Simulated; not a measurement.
TaF3 under changes of volume

One of the cells (14.843 Å³/atom); the others are scaled copies at fixed shape and fractional positions:

```
Ta F
1.0
     3.90120    0.00000    0.00000
     0.00000    3.90120    0.00000
     0.00000    0.00000    3.90120
Ta F
1 3
Direct
  0.00000 0.00000 0.00000
  0.00000 0.00000 0.50000
  0.00000 0.50000 0.00000
  0.50000 0.00000 0.00000
```

| Quantity | Value |
| --- | --- |
| Program | unnamed code |
| Functional | LDA |
| Potentials or basis | all-electron LAPW, scalar-relativistic |
| Cutoff | 467 eV (chosen from the basis error) |
| Basis error allowed | 0.002 eV/atom |
| k mesh | 7 × 7 × 7 |
| Occupations | fermi-dirac, width 0.05 eV |
| Spin | no spin polarisation |

```tsv
volume (Å³/atom)	energy over the lowest point (meV/atom)	pressure (GPa)
13.953	?	?
14.250	130.42	24.1
14.547	90.19	19.6
14.843	57.81	15.6
15.140	32.43	12.0
15.437	13.35	8.7
15.734	0.00	5.7
```

Q: What does the run at 13.953 Å³/atom give?

A: Energy over the lowest point 179.50 meV/atom; pressure 29.1 GPa.

Worked out: A Birch-Murnaghan fit of order 3 (a polynomial in V^(-2/3)) to the other rows has no minimum within the range. It gives 179.37 meV/atom at 13.953 Å³/atom, against the run's 179.50, and -dE/dV = 28.9 GPa, against 29.1.

Energies are extrapolated to zero smearing.

Run times: 7 timed runs behind this (LDA single point; inputs of 4 atoms) needed 12 to 13 s of wall time each (median 12 s), on 2 threads of Arm Neoverse V2. Launch command: `dft run input.yaml --threads 2 --pin off --max-ram 8192MiB --backend cpu --events-out ev --progress --plain --runs-dir out`. The hosts were shared, and the program was a development build.
